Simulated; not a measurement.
All numbers below come from DFT PBE, scalar-relativistic, plane waves, PAW. All cells share a 420 eV cutoff and Γ-centred k meshes spaced at most 0.3 Å⁻¹ (0.19 for metals, 2π included).

These are static lattice energies at zero pressure. The comparison covers the computed candidates alone. For metals, differences of a few meV/atom aren't resolved. Spin–orbit coupling is left out. No run is spin-polarised.

4 distinct structures were compared, and only named types are asked about.

**Question.** Which is lower for MoW, the FeSi (B20) or the caesium chloride structure, and by how much?

**Answer.** The caesium chloride structure, by 379 meV/atom. It takes 16.0 Å³/atom against 16.5.

**Question.** Which is lower for MoW, the FeSi (B20) or the NaTl (B32) structure, and by how much?

**Answer.** The NaTl (B32) structure, by 372 meV/atom. It takes 16.0 Å³/atom against 16.5.

Timing: 8 of the runs behind this (PBE cell relaxation) took 2.9 s to 1.8 min of wall time each (median 27 s), on 1 to 4 threads of Intel Xeon 6975P-C (Granite Rapids) or Intel Xeon Platinum 8581C (Emerald Rapids), where recorded. Some shared hosts; development build.
